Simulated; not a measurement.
Energy ranking of Fe₂B structures

These are results of DFT PBE, scalar-relativistic, plane waves, PAW, not measurements. All cells share a 420 eV cutoff and Γ-centred k meshes spaced at most 0.3 Å⁻¹ (0.19 for metals, 2π included).

These are static lattice energies at zero pressure. The comparison covers the computed candidates alone. For metals, differences of a few meV/atom aren't resolved. Magnetic atoms first started from parallel or listed moments, and other orders weren't tried. The functional can misorder magnetic and non-magnetic phases.

```
#   started from       space group  atoms  V (Å³/atom)  ΔE (meV/atom)  gap on mesh (eV)  net m per atom / largest site m (μB)
1  database cell  I4/mcm (No. 140)      6          9.0              0              0.00                           1.22 / 1.87
2  database cell  P4/mmm (No. 123)      3         10.1            374              0.00                           1.33 / 1.96
```

The lowest structure: Space group I4/mcm (No. 140), tetragonal, a = 5.049 Å, c = 4.231 Å. B is coordinated by 2 B at 2.12 Å and 8 Fe at 2.16 Å; Fe is coordinated by 4 B at 2.16 Å, 3 Fe at 2.38–2.43 Å and 8 Fe at 2.66–2.70 Å. Its energy against the elements is -0.31 eV/atom. Formation energies are uncorrected and refer to the lowest elemental structures computed at the same level.

```cif
data_structure
_symmetry_space_group_name_H-M 'I4/mcm'
_symmetry_Int_Tables_number 140
_cell_length_a 5.0489
_cell_length_b 5.0489
_cell_length_c 4.2313
_cell_angle_alpha 90.000
_cell_angle_beta 90.000
_cell_angle_gamma 90.000
_cell_volume 107.86
loop_
_atom_site_label
_atom_site_type_symbol
_atom_site_symmetry_multiplicity
_atom_site_Wyckoff_symbol
_atom_site_fract_x
_atom_site_fract_y
_atom_site_fract_z
_atom_site_occupancy
B1 B 4 a 0.00000 0.00000 0.75000 1
Fe1 Fe 8 h 0.66668 0.16668 0.00000 1
```

The second: Space group P4/mmm (No. 123), tetragonal, a = 3.488 Å, c = 2.493 Å. Around B lie 8 Fe at 2.14 Å and 2 B at 2.49 Å; around Fe lie 4 B at 2.14 Å and 6 Fe at 2.47–2.49 Å.

Run times: 8 of the runs behind this took 0.82 s to 9.1 min of wall time each (median 88 s), on 1 to 8 threads of various Arm Neoverse and Intel Xeon processors (where recorded). Launch command of the longest: `dft run input.yaml --threads 1 --pin off --max-ram 2560MiB --backend cpu --events-out ev --progress --plain --runs-dir out`. Some hosts were shared with other jobs. The program was a development build.
